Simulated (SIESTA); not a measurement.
CuO (Tenorite):

```
Cu O
1.0
     2.34465   -1.71340    0.00000
     2.34465    1.71340    0.00000
    -0.86055    0.00000    5.05944
Cu O
2 2
Direct
  0.49680 0.00320 0.50000
  0.00320 0.49680 0.00000
  0.40560 0.57140 0.75370
  0.57140 0.40560 0.25370
```

Base run:

* Program: SIESTA 5.4.2
* Functional: PBEsol
* Potentials or basis: PseudoDojo 0.4 standard (PBEsol files)
* Basis: DZ (energy shift 0.003 Ry; two zetas on semicore shells)
* Grid cutoff: 800 Ry
* Energy shift: 0.003 Ry
* k mesh: 10 × 10 × 5
* Occupations: fermi-dirac, width 0.05 eV
* Spin: no spin polarisation

Its results: band gap on the k mesh none (metal or under the smearing width); pressure -3.4 GPa; largest force 0.906 eV/Å.

Question: After a change of settings the same cell gave: band gap on the k mesh none (metal or under the smearing width); pressure 5.7 GPa; largest force 1.105 eV/Å. Which change was it?
A. basis from DZ (energy shift 0.003 Ry; two zetas on semicore shells) to DZP (energy shift 0.003 Ry; two zetas on semicore shells)
B. basis from DZ (energy shift 0.003 Ry; two zetas on semicore shells) to TZDP (energy shift 0.003 Ry; two zetas on semicore shells)
C. basis from DZ (energy shift 0.003 Ry; two zetas on semicore shells) to SZ (energy shift 0.003 Ry)
D. basis from DZ (energy shift 0.003 Ry; two zetas on semicore shells) to SZP (energy shift 0.003 Ry)

Answer: C.

Caveats: the basis has no polarisation orbitals; short orbitals over semicore shells can move pressures by several GPa; the basis of atomic orbitals isn't converged, which shifts pressures, moduli and gaps; the run has no spin polarisation; semilocal functionals often make such compounds metallic where correlation or magnetic order opens a gap, which also shifts bond lengths; forces of over 1 eV/Å show positions far from the minimum, so gaps and moduli don't describe the material at rest (some runs).

Run times: 6 timed runs behind this (PBEsol band structure; inputs of 4 atoms) took 29 s to 3.5 min of wall time each (median 85 s), on one thread of AMD EPYC 7R43 (Zen 3). Launch command of the longest: `siesta CuO.fdf > CuO.out 2>&1`. The hosts were shared with other jobs.
